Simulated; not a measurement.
## GaAs with carbon replacing As: Gradients around a point defect

Defect: carbon replacing As, cell charge -1, 54 atoms; a supercell of GaAs (zinc blende type, F-43m) built from an entry of the Crystallography Open Database (COD), with the ions relaxed around the defect (PBE).

```cif
data_structure
_symmetry_space_group_name_H-M 'P 1'
_symmetry_Int_Tables_number 1
_cell_length_a 11.9933
_cell_length_b 11.9933
_cell_length_c 11.9933
_cell_angle_alpha 60.000
_cell_angle_beta 60.000
_cell_angle_gamma 60.000
_cell_volume 1219.84
loop_
_atom_site_label
_atom_site_type_symbol
_atom_site_fract_x
_atom_site_fract_y
_atom_site_fract_z
_atom_site_occupancy
Ga1 Ga 0.01328 0.01328 0.01328 1
Ga2 Ga 0.01328 0.01328 0.29349 1
Ga3 Ga 0.00060 0.00060 0.66606 1
Ga4 Ga 0.01328 0.29349 0.01328 1
Ga5 Ga 0.00232 0.33197 0.33197 1
Ga6 Ga 0.00232 0.33197 0.66708 1
Ga7 Ga 0.00060 0.66606 0.00060 1
Ga8 Ga 0.00232 0.66708 0.33197 1
Ga9 Ga 0.00060 0.66606 0.66606 1
Ga10 Ga 0.29349 0.01328 0.01328 1
Ga11 Ga 0.33197 0.00232 0.33197 1
Ga12 Ga 0.33197 0.00232 0.66708 1
Ga13 Ga 0.33197 0.33197 0.00232 1
Ga14 Ga 0.33333 0.33333 0.33333 1
Ga15 Ga 0.33197 0.33197 0.66708 1
Ga16 Ga 0.33197 0.66708 0.00232 1
Ga17 Ga 0.33197 0.66708 0.33197 1
Ga18 Ga 0.33438 0.66632 0.66632 1
Ga19 Ga 0.66606 0.00060 0.00060 1
Ga20 Ga 0.66708 0.00232 0.33197 1
Ga21 Ga 0.66606 0.00060 0.66606 1
Ga22 Ga 0.66708 0.33197 0.00232 1
Ga23 Ga 0.66708 0.33197 0.33197 1
Ga24 Ga 0.66632 0.33438 0.66632 1
Ga25 Ga 0.66606 0.66606 0.00060 1
Ga26 Ga 0.66632 0.66632 0.33438 1
Ga27 Ga 0.66632 0.66632 0.66632 1
C28 C 0.08333 0.08333 0.08333 1
As29 As 0.08183 0.08183 0.41208 1
As30 As 0.08183 0.08183 0.75759 1
As31 As 0.08183 0.41208 0.08183 1
As32 As 0.08317 0.41672 0.41672 1
As33 As 0.08183 0.41208 0.75759 1
As34 As 0.08183 0.75759 0.08183 1
As35 As 0.08183 0.75759 0.41208 1
As36 As 0.08372 0.74987 0.74987 1
As37 As 0.41208 0.08183 0.08183 1
As38 As 0.41672 0.08317 0.41672 1
As39 As 0.41208 0.08183 0.75759 1
As40 As 0.41672 0.41672 0.08317 1
As41 As 0.41672 0.41672 0.41672 1
As42 As 0.41591 0.41591 0.75076 1
As43 As 0.41208 0.75759 0.08183 1
As44 As 0.41591 0.75076 0.41591 1
As45 As 0.41591 0.75076 0.75076 1
As46 As 0.75759 0.08183 0.08183 1
As47 As 0.75759 0.08183 0.41208 1
As48 As 0.74987 0.08372 0.74987 1
As49 As 0.75759 0.41208 0.08183 1
As50 As 0.75076 0.41591 0.41591 1
As51 As 0.75076 0.41591 0.75076 1
As52 As 0.74987 0.74987 0.08372 1
As53 As 0.75076 0.75076 0.41591 1
As54 As 0.74987 0.74987 0.74987 1
```

Atom numbers follow the list; atoms alike are taken as one site, whose name carries the number of the first.

The defect sits at fractional position (0.0833, 0.0833, 0.0833).

Method: Kohn–Sham DFT, PBE, plane waves and PAW (field gradients read without the response of the frozen cores, which leaves them typically 4 to 6 % off), scalar-relativistic, 420 eV cutoff, Γ-centred 3×3×3 k-points, Fermi–Dirac smearing 0.01 eV, cell charge -1.

V_zz is the principal component of the electric field gradient with the largest magnitude, η = (V_xx − V_yy)/V_zz and C_Q = eQV_zz/h.

Moments used: Q(69Ga) = 171.0 mb; Q(75As) = 311.0 mb. A dash for C_Q marks nuclei without such a moment.

(1) What gradients do the nuclei at and around the defect feel?

Answers

(1) The run is not spin-polarised.

```
site  atoms alike  distance (Å)  V_zz (10²¹ V/m²)     η  C_Q (MHz)
   C            1          0.00              0.00     –          –
 Ga1            4          2.06             -7.79  0.00      -32.2
As29           12          3.92              2.48  0.54       18.6
 Ga5           12          4.67              0.86  0.15       3.57
As42            6          5.64             -0.37  0.86      -2.78
 Ga3            6          6.16             -0.91  0.09      -3.77
As32            4          6.92            -0.059  0.00     -0.441
As36            4          6.92             -0.40  0.00      -2.99
Ga14            1          7.34              0.00     –          0
Ga18            4          7.35              0.32  0.00       1.32
```

In the pure host every site is cubic and has no gradient, so all of these come from the defect and its images.

The impurity has 4 Ga at 2.06 Å.

The defect repeats with the cell of 54 atoms, so it feels its images. Ga3, As32, As36, Ga14 and Ga18 lie about as near to a second image as to the first, so V_zz and η there (zeros too) aren't those beside a lone defect. The relaxation keeps the site symmetry -43m of the start, so the impurity can't leave its site; a start off the site could end lower. A uniform background compensates the cell's charge. With a gap of 0.3 eV on this mesh, small gradients can still move by 0.1 × 10²¹ V/m² or more as the k-mesh gets denser. Where η is near 1 the sign of V_zz means little.

The run behind this (54 atoms in its input) took 4 min (wall time) on 4 threads of Intel Xeon 6975P-C (Granite Rapids), with a peak memory of 5.5 GiB. The command was `dft run input.yaml --threads 4 --pin off --max-ram 8192MiB --backend cpu --events-out ev --progress --plain --runs-dir out`. The machine was shared, so the time is rough. The program was a development build.
